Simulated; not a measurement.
Structure: a 16-atom cell of KP (P2_12_12_1) from a materials database, at its r2SCAN minimum. The symmetry is P2_12_12_1 (No. 19, orthorhombic); conventional cell a = 6.031 Å, b = 6.533 Å, c = 11.337 Å, 27.92 Å³ an atom. Around K lie 7 P at 3.22–3.73 Å; around K lie 7 P at 3.19–3.78 Å; around P lie 2 P at 2.25–2.27 Å and 7 K at 3.22–3.78 Å; around P lie 2 P at 2.25–2.27 Å and 7 K at 3.19–3.73 Å.

```cif
data_structure
_symmetry_space_group_name_H-M 'P2_12_12_1'
_symmetry_Int_Tables_number 19
_cell_length_a 6.0310
_cell_length_b 6.5327
_cell_length_c 11.3371
_cell_angle_alpha 90.000
_cell_angle_beta 90.000
_cell_angle_gamma 90.000
_cell_volume 446.67
loop_
_atom_site_label
_atom_site_type_symbol
_atom_site_symmetry_multiplicity
_atom_site_Wyckoff_symbol
_atom_site_fract_x
_atom_site_fract_y
_atom_site_fract_z
_atom_site_occupancy
K1 K 4 a 0.40052 0.38235 0.91551 1
K2 K 4 a 0.66828 0.65022 0.21875 1
P1 P 4 a 0.16907 0.68703 0.10158 1
P2 P 4 a 0.90783 0.58118 0.97117 1
```

The questions ask for values computed with a PAW code on this geometry. The values are computed, spin-unpolarised, and not measurements.

Given (4×4×2 mesh): With r2SCAN the gap is 1.36 eV and direct, at Γ.

(1) How does the gap change from r2SCAN to PBE (4×4×2)?

(2) Estimate the gap with PBE0 on 4×2×2.

(3) How strongly does the crystal screen a field with clamped ions (r2SCAN)?

Answers

(1) The PBE gap is direct at Γ: 1.09 eV. The gap differs by -0.27 eV from r2SCAN's.

(2) With PBE0 the gap is 2.45 eV and direct, at Γ. The gap differs by +1.09 eV from r2SCAN's.

(3) The electronic dielectric tensor ε∞ is 7.82, 4.67 and 4.60 along x, y and z. Born charges, averaged over directions: K +1.10 to +1.13, P -1.12 e. The program notes that the ground state's band table doesn't vouch for all the bands that the response reads.

The meshes of the hybrids are coarse, so their gaps aren't converged to the digits shown.

Run times: 6 timed runs behind this (inputs of 16 atoms) needed 7.5 s to 2.1 min of wall time each (median 17 s), on one NVIDIA H100 GPU, with 2 threads of AMD EPYC 7R13 (Zen 3). Among them: r2SCAN single point, 7.5 s; PBE band structure, 7.7 s; PBE relaxation, 16 s; r2SCAN relaxation, 18 s; PBE0 single point, 87 s. This isn't a like-for-like benchmark. The hosts were shared with other jobs. The program was a development build.
